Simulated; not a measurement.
# Two states of CrF3

```
Cr F
1.0
     2.37289    1.36999    4.43143
    -2.37289    1.36999    4.43143
     0.00000   -2.73998    4.43143
Cr F
2 6
Direct
  0.00000 0.00000 0.00000
  0.50000 0.50000 0.50000
  0.90140 0.59860 0.25000
  0.25000 0.90140 0.59860
  0.59860 0.25000 0.90140
  0.09860 0.40140 0.75000
  0.75000 0.09860 0.40140
  0.40140 0.75000 0.09860
```

Level: r2SCAN; 500 eV; 5×5×5 Γ-centred mesh; methfessel-paxton occupations (width 0.1485 eV); the program, fixed geometry.

State A: Cr1 up, Cr2 up (collinear spin). State B: Cr1 up, Cr2 down (collinear spin).

Task: Compare the two self-consistent states.

Result: State B is lower by 1.2 meV an atom at zero smearing.

```json
{"state": "A", "free energy (meV/atom)": "1.2", "largest moment in a small sphere (μB)": "2.40", "net moment (μB/cell)": "6.00", "gap on mesh (eV)": "2.51", "pressure (GPa)": "3.2", "largest force (eV/Å)": "0.03"}
{"state": "B", "free energy (meV/atom)": "0.0", "largest moment in a small sphere (μB)": "2.37", "net moment (μB/cell)": "0.00", "gap on mesh (eV)": "3.10", "pressure (GPa)": "2.8", "largest force (eV/Å)": "0.08"}
```

Origin: a database entry at a rescaled volume. Caveats: an odd or shifted mesh can miss the band edges, so this level's true gap may be smaller.

Of two timed runs behind this (inputs of 8 atoms), the shorter took 1.7 min of wall time and the longer 2 min, on one thread (processor not recorded). The program was a development build.
